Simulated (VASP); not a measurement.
## AgO: equation of state with PBE

Crystal: AgO.

```
CELL_PARAMETERS angstrom
0.00000 2.40800 2.40800
2.40800 0.00000 2.40800
2.40800 2.40800 0.00000
ATOMIC_POSITIONS crystal
Ag 0.00000 0.00000 0.00000
O 0.75000 0.75000 0.75000
```

- Program: VASP 6.6.1
- Task: equation of state
- Functional: PBE
- Potentials or basis: VASP PAW PBE potentials, release 64 (Ag, O)
- Cutoff: 520 eV
- k mesh: 10 × 10 × 10
- Occupations: fermi-dirac, width 0.05 eV
- Spin: no spin polarisation
- Further INCAR settings: ALGO = Normal; EDIFF = 1e-07; NBANDS = 16

- Equilibrium volume: 16.08 Å³/atom (rough: see the caveat)
- Bulk modulus: 90 GPa (rough)

Energy against volume, from the lowest point:
| volume (Å³/atom) | energy (meV/atom) |
| --- | --- |
| 13.125 | 194.46 |
| 13.404 | 145.69 |
| 13.683 | 104.43 |
| 13.963 | 69.87 |
| 14.242 | 41.33 |
| 14.521 | 18.23 |
| 14.800 | 0.00 |

All runs of the series together: 3.3 min on 1 thread of Intel(R) Xeon(R) Platinum 8488C (Sapphire Rapids), on a shared host.

Caveat: the minimum lies near or beyond the end of the volumes run.
